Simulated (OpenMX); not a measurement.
Here is an OpenMX 3.8.5 calculation.

The input CuO.dat:

```
System.CurrrentDirectory             ./
System.Name                          CuO
DATA.PATH                            ./DFT_DATA13
level.of.stdout                      1
level.of.fileout                     0
Species.Number                       2
<Definition.of.Atomic.Species
  Cu  Cu6.0H-s3p2d2          Cu_PBE13H
  O   O6.0-s2p2d1            O_PBE13
Definition.of.Atomic.Species>

Atoms.Number                         4
Atoms.SpeciesAndCoordinates.Unit     FRAC
<Atoms.SpeciesAndCoordinates
    1  Cu    0.4968000000    0.0032000000    0.5000000000   9.500  9.500
    2  Cu    0.0032000000    0.4968000000    0.0000000000   9.500  9.500
    3  O     0.4056000000    0.5714000000    0.7537000000   3.000  3.000
    4  O     0.5714000000    0.4056000000    0.2537000000   3.000  3.000
Atoms.SpeciesAndCoordinates>

Atoms.UnitVectors.Unit               Ang
<Atoms.UnitVectors
     2.3446500000   -1.7134000000    0.0000000000
     2.3446500000    1.7134000000    0.0000000000
    -0.8605543552    0.0000000000    5.0594363927
Atoms.UnitVectors>

scf.XcType                           GGA-PBE
scf.SpinPolarization                 off
scf.ElectronicTemperature            580.226
scf.energycutoff                     500.0
scf.maxIter                          100
scf.EigenvalueSolver                 band
scf.Kgrid                            11 11 5
scf.Mixing.Type                      rmm-diisk
scf.Init.Mixing.Weight               0.05
scf.Min.Mixing.Weight                0.001
scf.Max.Mixing.Weight                0.3
scf.Mixing.History                   25
scf.Mixing.StartPulay                8
scf.criterion                        1.0e-8
scf.stress.tensor                    on
MD.Type                              nomd
Band.dispersion                      on
Band.Nkpath                          10
<Band.kpath
    9   0.000000  0.000000  0.000000   -0.500000 -0.500000  0.000000  G Y
    4  -0.500000 -0.500000  0.000000   -0.524946 -0.524946  0.325642  Y F
    4  -0.524946 -0.524946  0.325642   -0.500000 -0.500000  0.500000  F L
    4  -0.500000 -0.500000  0.500000   -0.633678 -0.366322  0.500000  L I
    9  -0.366322  0.366322  0.500000    0.000000  0.000000  0.500000  I1 Z
    8   0.000000  0.000000  0.500000   -0.475054 -0.475054  0.674358  Z F1
    4  -0.500000 -0.500000  0.000000   -0.612631 -0.387369  0.000000  Y X1
    9  -0.387369  0.387369  0.000000    0.000000  0.000000  0.000000  X G
    7   0.000000  0.000000  0.000000   -0.500000  0.000000  0.000000  G N
    8  -0.500000  0.000000  0.500000    0.000000  0.000000  0.000000  M G
Band.kpath>
```

Potentials or basis: OpenMX 2013 PBE set, Cu6.0H-s3p2d2, O6.0-s2p2d1, grid cutoff 500 Ry.

The run is started by

```console
$ openmx CuO.dat -nt 1 > CuO.std
```

Predict the pressure.

8.6 GPa.

Predict the Mulliken charges.

Cu +0.38; O -0.38 e.

Estimate the largest force.

0.802 eV/Å.

Levels at the corners of the path, in eV from the Fermi level:
| point | band 23 | band 24 | band 25 | band 26 | band 27 | band 28 |
| --- | --- | --- | --- | --- | --- | --- |
| Γ | -2.17 | -1.67 | 0.23 | 0.91 | 1.86 | 6.91 |
| Y | -1.78 | -1.25 | -0.66 | 1.05 | 3.71 | 7.23 |
| F | -1.38 | -1.35 | -0.68 | 0.18 | 4.55 | 6.43 |
| L | -1.30 | -1.30 | -0.45 | -0.45 | 5.51 | 5.51 |
| I|I1 | -1.50 | -1.50 | -0.31 | -0.31 | 6.15 | 6.15 |
| Z | -1.45 | -1.45 | 0.27 | 0.27 | 4.17 | 4.17 |
| F1|Y | -1.38 | -1.35 | -0.68 | 0.18 | 4.55 | 6.43 |
| X1|X | -1.45 | -1.36 | -1.30 | 0.89 | 5.18 | 7.52 |
| Γ | -2.17 | -1.67 | 0.23 | 0.91 | 1.86 | 6.91 |
| N|M | -1.48 | -1.40 | -0.04 | 0.30 | 5.17 | 6.75 |
| Γ | -2.17 | -1.67 | 0.23 | 0.91 | 1.86 | 6.91 |

Caveat: the basis of atomic orbitals isn't converged, which shifts pressures, moduli and gaps; the run has no spin polarisation; semilocal functionals often make such compounds metallic where correlation or magnetic order opens a gap, which also shifts bond lengths.

Time and hardware: the PBE band structure behind this (4 atoms in its input) took 3.5 min of wall time on one thread of Arm Neoverse V1. The host was shared with other jobs.
